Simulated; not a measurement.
# NbIr: the change of pressure with volume scale

Periodic Kohn-Sham DFT of a crystal at fixed atoms, scaled to volume_scale times the given cell; pressure positive in compression, energy less spherical unpolarised free atoms, largest_vzz the field gradient of largest size among the nuclei. The results are calculated, by an electronic-structure code.

The cell before it is scaled or strained (space group P4/mmm, No. 123):
```
cell vectors (Å)
   2.8480     0.0000     0.0000
   0.0000     2.8480     0.0000
   0.0000     0.0000     3.8630
atoms (fractions of the cell vectors)
Nb  0.50000  0.50000  0.50000
Ir  0.00000  0.00000  0.00000
```

Settings of every row: method all-electron PAW; functional PBE; relativity scalar; k mesh 14x14x11; filling fermi-dirac; smearing width 0.08 eV; nucleus gaussian.

Atom start moment: 0 on all atoms.

Limits: field gradient without spin-orbit coupling on heavy atoms; no gap: field gradients move with the k mesh; no spin-orbit coupling on heavy atoms.

```
row  volume scale  V (Å³/atom)  pressure (GPa)  largest V_zz (1e21 V/m^2)
  1        0.9405       14.734           26.94                      9.131
  2          0.96        15.04               ?                          ?
  3             1       15.667           6.772                      6.197
  4          1.04       16.293          -3.604                      4.665
  5          1.06       16.607          -8.017                      4.003
```

Question: what pressure should row 2 give?

Worked fit of pressure. Take u = (V_r/V)^(2/3) − 1 with V_r = 15.98 Å³ an atom, which is twice the finite (Eulerian) strain; such expansions in the strain, on which the Birch-Murnaghan equation of state is built, carry the rest volume and the bulk modulus. The shown rows have u = 0.05561, 0.01327, -0.01285, -0.02533. Least squares give pressure = 1.3033 + 397.008 × u + 1150.77 × u² GPa; a straight line predicts inner rows, each left out in turn, worse (root mean square 1.1 against 0.01 GPa). The rows lie off it by 0.000, -0.002, 0.004, -0.002. The pressure vanishes at u = -0.0033, or V = 16.06 Å³ an atom, and there the bulk modulus at fixed shape and fractions is B = −V dP/dV = (2/3)(1 + u) dP/du = 259 GPa. Letting shape and atoms relax would as a rule lower it, by much in layered, chain or molecular crystals. The withheld row has u = 0.04124, so the fit gives 1.3033 + 397.008 × (0.04124) + 1150.77 × (0.04124)² = 19.633 GPa.

The calculation gave 19.616 GPa. The fit lies 0.017 GPa (0.049 % of the column's range) above it; its largest miss of a shown row is 0.004 GPa.

The other values of row 2: largest V_zz 8.087 1e21 V/m^2.

Timing: 5 timed runs behind this (inputs of 2 atoms) needed 26 to 51 s of wall time each (median 32 s), on one thread of Intel Xeon Platinum 8488C (Sapphire Rapids), where recorded. Some hosts were shared, so the times are rough. The program was a development build.
